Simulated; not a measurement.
# Ta3Sb: the cost of one run

Computed with an electronic-structure code (DFT PBE, scalar-relativistic, plane waves, PAW, unless a step's input says otherwise).

## 1. Starting point

It takes space group Pm-3n (No. 223, cubic). Conventional cell: a = 5.297 Å, b = 5.297 Å, c = 5.297 Å, α = 90.00°, β = 90.00°, γ = 90.00°. Ta (site symmetry -4m2) has 2 Ta at 2.65 Å and 4 Sb at 2.96 Å as nearest neighbours. Sb (site symmetry m-3) has 12 Ta at 2.96 Å as nearest neighbours.

As a file:

```cif
data_structure
_symmetry_space_group_name_H-M 'Pm-3n'
_symmetry_Int_Tables_number 223
_cell_length_a 5.2970
_cell_length_b 5.2970
_cell_length_c 5.2970
_cell_angle_alpha 90.000
_cell_angle_beta 90.000
_cell_angle_gamma 90.000
_cell_volume 148.62
loop_
_atom_site_label
_atom_site_type_symbol
_atom_site_symmetry_multiplicity
_atom_site_Wyckoff_symbol
_atom_site_fract_x
_atom_site_fract_y
_atom_site_fract_z
_atom_site_occupancy
Ta1 Ta 6 c 0.25000 0.00000 0.50000 1
Sb1 Sb 2 a 0.00000 0.00000 0.00000 1
```

An earlier run at PBE left this cell at 18.578 Å³/atom and 0.00 GPa (6×6×6 mesh).

Volume factors to run: 0.980, 1.020, 0.960, 1.040.

## 2. At 0.980 of the relaxed volume

input.yaml

```yaml
crystal:
  lattice:
    - [5.26141682, 0.0, 0.0]
    - [0.0, 5.26141682, 0.0]
    - [0.0, 0.0, 5.26141682]
  atoms:
    - { symbol: Ta, position: [0.25, 0.0, 0.5] }
    - { symbol: Ta, position: [0.5, 0.75, 0.0] }
    - { symbol: Ta, position: [0.75, 0.0, 0.5] }
    - { symbol: Ta, position: [0.5, 0.25, 0.0] }
    - { symbol: Ta, position: [0.0, 0.5, 0.75] }
    - { symbol: Ta, position: [0.0, 0.5, 0.25] }
    - { symbol: Sb, position: [0.0, 0.0, 0.0] }
    - { symbol: Sb, position: [0.5, 0.5, 0.5] }
basis:
  ecutwfc: 420
  ecutrho_ratio: 4
kpoints:
  mp_grid: { grid: [6, 6, 6] }
hamiltonian:
  xc: pbe
scf:
  occupations: { method: gaussian, width: 0.05 }
output:
  forces: true
  stress: true
  eigenvalues: true
```

Started as:

```bash
$ dft run input.yaml --threads 4 --pin off --max-ram 10240MiB --backend cpu --events-out ev --progress --plain --runs-dir out
```

Q: Estimate wall time and peak memory on 4 threads of Arm Neoverse V2, shared host.

About 2.1 s, with a peak of 0.59 GiB.
